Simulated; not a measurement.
ScIn3 under strain

Level of theory: DFT PBEsol, scalar-relativistic, plane waves, PAW. Settings: 420 eV cutoff, 12×12×12 k-mesh, Gaussian smearing of 0.10 eV, no spin polarisation.

The relaxed crystal:

```
CELL_PARAMETERS angstrom
4.45170 0.00000 0.00000
0.00000 4.45170 0.00000
0.00000 0.00000 4.45170
ATOMIC_POSITIONS crystal
Sc 0.00000 0.00000 0.00000
In 0.00000 0.50000 0.50000
In 0.50000 0.00000 0.50000
In 0.50000 0.50000 0.00000
```

Deformation: biaxial strain in the a-b plane, with the length and tilt of c and the atoms relaxed, all within the symmetry that the strain leaves. Energies are extrapolated to zero smearing. On this cell's mesh the reference holds a stress of up to 0.11 GPa.

Q: Give the structure at +1.0 %.

A:
```
CELL_PARAMETERS angstrom
4.49622 0.00000 0.00000
0.00000 4.49622 0.00000
0.00000 0.00000 4.41353
ATOMIC_POSITIONS crystal
Sc 0.00000 0.00000 0.00000
In 0.00000 0.50000 0.50000
In 0.50000 0.00000 0.50000
In 0.50000 0.50000 0.00000
```
Space group P4/mmm (123), 1.9 meV/atom over the relaxed crystal.

Cost: 7 runs of about 5.2 core-minutes in all, on Intel Xeon 6975P-C (Granite Rapids) (shared hosts).